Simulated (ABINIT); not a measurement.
Crystal: HgS.

```
CELL_PARAMETERS angstrom
4.14500 0.00000 0.00000
-2.07250 3.58968 0.00000
0.00000 0.00000 9.49600
ATOMIC_POSITIONS crystal
Hg 0.28020 0.28020 0.00000
Hg 0.00000 0.71980 0.33333
Hg 0.71980 0.00000 0.66667
S 0.51110 0.51110 0.50000
S 0.00000 0.48890 0.83333
S 0.48890 0.00000 0.16667
```

Measurements of this composition are mostly on another form, of space group No. 152.

| Item | Value |
| --- | --- |
| Program | ABINIT 10.8.3 (patched build) |
| Task | relaxation of cell and atoms |
| Functional | PBEsol |
| Potentials or basis | JTH PAW PBE v2.0 |
| Cutoff | 544 eV |
| k mesh | 4 × 4 × 2 |
| Occupations | fermi-dirac, width 0.05 eV |
| Spin | no spin polarisation |

At the start: pressure 1.1 GPa; volume 23.55 Å³/atom.

**Question.** How do energy, volume and symmetry change on relaxing?

**Answer.** Over 8 steps the energy falls by 2.8 meV/atom and the volume is 23.37 Å³/atom (-0.8 %); space group P3_221 (No. 154, to 0.05 Å).

The path:
| step | energy change (eV) | largest force (eV/Å) | pressure (GPa) | volume (Å³) |
| --- | --- | --- | --- | --- |
| 1 | 0.0000 | 0.2650 | 1.12 | 141.29 |
| 2 | -0.0054 | 0.2029 | 0.76 | 141.78 |
| 3 | -0.0121 | 0.0406 | -0.10 | 142.85 |
| 4 | -0.0127 | 0.0230 | -0.15 | 142.76 |
| 5 | -0.0147 | 0.0333 | -0.12 | 141.91 |
| 6 | -0.0158 | 0.0249 | -0.10 | 141.46 |
| 7 | -0.0170 | 0.0067 | 0.05 | 140.19 |
| 8 | -0.0170 | 0.0021 | -0.01 | 140.21 |

Final structure:
```yaml
crystal:
  lattice:
    - [4.14914, 0.00000, 0.00000]
    - [-2.07457, 3.59326, 0.00000]
    - [0.00000, 0.00000, 9.40437]
  atoms:
    - { symbol: Hg, position: [0.29373, 0.29373, 0.00000] }
    - { symbol: Hg, position: [0.00000, 0.70627, 0.33333] }
    - { symbol: Hg, position: [0.70627, 0.00000, 0.66667] }
    - { symbol: S, position: [0.49763, 0.49763, 0.50000] }
    - { symbol: S, position: [0.00000, 0.50237, 0.83333] }
    - { symbol: S, position: [0.50237, 0.00000, 0.16667] }
```

Caveat: the k mesh is coarse (spacing up to 0.44 Å⁻¹), so the values aren't converged; the PAW data sets were made with another functional, which shifts forces and pressure a little.

The PBEsol cell relaxation behind this (6 atoms in its input) took 14 min on one thread of Intel Xeon Platinum 8259CL (Skylake/Cascade Lake). Launch command: `abinit run.abi > log 2>&1`. The host was shared, so the time is rough.
